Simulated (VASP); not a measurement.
Crystal: ZrGeS.

```
Zr Ge S
1.0
     3.62600    0.00000    0.00000
     0.00000    3.62600    0.00000
     0.00000    0.00000    8.01900
Zr Ge S
2 2 2
Cartesian
  1.8130 0.0000 5.8058
  0.0000 1.8130 2.2132
  1.8130 1.8130 0.0000
  0.0000 0.0000 0.0000
  1.8130 0.0000 3.0312
  0.0000 1.8130 4.9878
```

| Quantity | Value |
| --- | --- |
| Program | VASP 6.6.1 |
| Task | single point |
| Functional | PBE |
| Potentials or basis | VASP PAW PBE potentials, release 64 (Zr_sv, Ge_d, S) |
| Cutoff | 520 eV |
| k mesh | 7 × 7 × 4 |
| Occupations | fermi-dirac, width 0.05 eV |
| Spin | no spin polarisation |

On this cell: pressure 2.8 GPa; largest force 0.115 eV/Å; band gap on the k mesh none (metal or under the smearing width).

The same run follows on a disturbed copy (atoms moved at random, drawn with an rms of 0.05 Å):

```
Zr Ge S
1.0
     3.62600    0.00000    0.00000
     0.00000    3.62600    0.00000
     0.00000    0.00000    8.01900
Zr Ge S
2 2 2
Direct
  0.49996 0.00128 0.71925
  0.00004 0.49571 0.27346
  0.49761 0.49627 0.99653
  0.99691 0.01601 0.00272
  0.50367 0.00390 0.38366
  0.00351 0.49092 0.62481
```

**Question.** What does the disturbed cell give?

**Answer.** The energy (extrapolated to zero smearing) moves by +11.2 meV/atom; pressure 3.0 GPa; largest force 0.705 eV/Å; band gap on the k mesh none (metal or under the smearing width).

Forces on the atoms (eV/Å):
```
Zr   0.045 -0.261  0.643
Zr   0.039  0.369  0.528
Ge   0.013  0.439  0.025
Ge   0.043 -0.629 -0.316
S   -0.066 -0.245 -0.450
S   -0.074  0.328 -0.429
```

Stress tensor (GPa, compression positive):
```
 2.69 -0.02  0.00
-0.02  3.15  0.32
 0.00  0.32  3.20
```

Timing: of two timed runs behind this (PBE single point; inputs of 6 atoms), the shorter needed 2.1 min of wall time and the longer 5.3 min, on one MPI rank of Intel Xeon Platinum 8488C (Sapphire Rapids). Launch command: `mpirun -np 1 vasp_std > vasp.out`. The hosts were shared with other jobs.
